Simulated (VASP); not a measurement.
Wanted: the native input for a VASP 6.6.1 run.

| Item | Value |
| --- | --- |
| Task | single point |
| Functional | PBEsol |
| Potentials or basis | VASP PAW PBE potentials, release 64 (Bi_d, O) |
| Cutoff | 520 eV |
| k mesh | 9 × 9 × 6 |
| Occupations | gaussian, width 0.05 eV |
| Spin | no spin polarisation |
| Dipole correction | no |
| Further INCAR settings | ALGO = Fast; EDIFF = 1e-06; NBANDS = 32 |

The structure of Bi2O3 lies in POSCAR:

```
Bi2O3
1.0
    3.6608470089      0.0000000000      0.0000000000
   -1.8304235044      3.1703865090      0.0000000000
    0.0000000000      0.0000000000      5.7790783656
Bi O
2 3
Direct
    0.6666666667      0.3333333333      0.7564823500
    0.3333333333      0.6666666667      0.2435176500
    0.6666666667      0.3333333333      0.3684812900
    0.3333333333      0.6666666667      0.6315187100
    0.0000000000      0.0000000000      0.0000000000
```

Measurements of this composition are mostly on another form, of space group No. 14.

The cell isn't the ideal one: strain -0.050 along x and y, -0.025 along z, atoms carried along.

One way to write it, as run:

INCAR

```
SYSTEM = Bi2O3
ALGO = Fast ; EDIFF = 1E-6
ENCUT = 520 ; GGA = PS
ISIF = 2 ; ISMEAR = 0
LASPH = .TRUE. ; LCHARG = .FALSE.
LREAL = .FALSE. ; LWAVE = .FALSE.
NBANDS = 32 ; NELM = 100
PREC = Accurate ; SIGMA = 0.05
```

KPOINTS

```
k-points
0
G
  9 9 6
  0 0 0
```

Potentials or basis: VASP PAW PBE potentials, release 64 (Bi_d, O).

Launch:

```sh
$ cat potpaw_PBE.64/Bi_d/POTCAR potpaw_PBE.64/O/POTCAR > POTCAR
$ mpirun -np 1 vasp_std > vasp.out
```

Results of the run:

| Property | Result |
| --- | --- |
| Pressure | 24.0 GPa |
| Largest force | 1.220 eV/Å |
| Band gap on the k mesh | 1.05 eV, indirect (least direct gap 1.69 eV) |

Caveat: so large a pressure means that the cell lies far from this level's equilibrium, or that cutoff or potentials fall short; the potentials were made for another functional, which shifts forces and pressure; spin-orbit coupling is left out, which as a rule narrows the gap of such compounds by several tenths of an eV; an odd mesh through Γ misses points on the zone boundary, where band edges often lie.

It took 69 s on 1 thread of Intel(R) Xeon(R) 6975P-C (Granite Rapids), with other jobs on the host, peak memory 0.26 GiB.
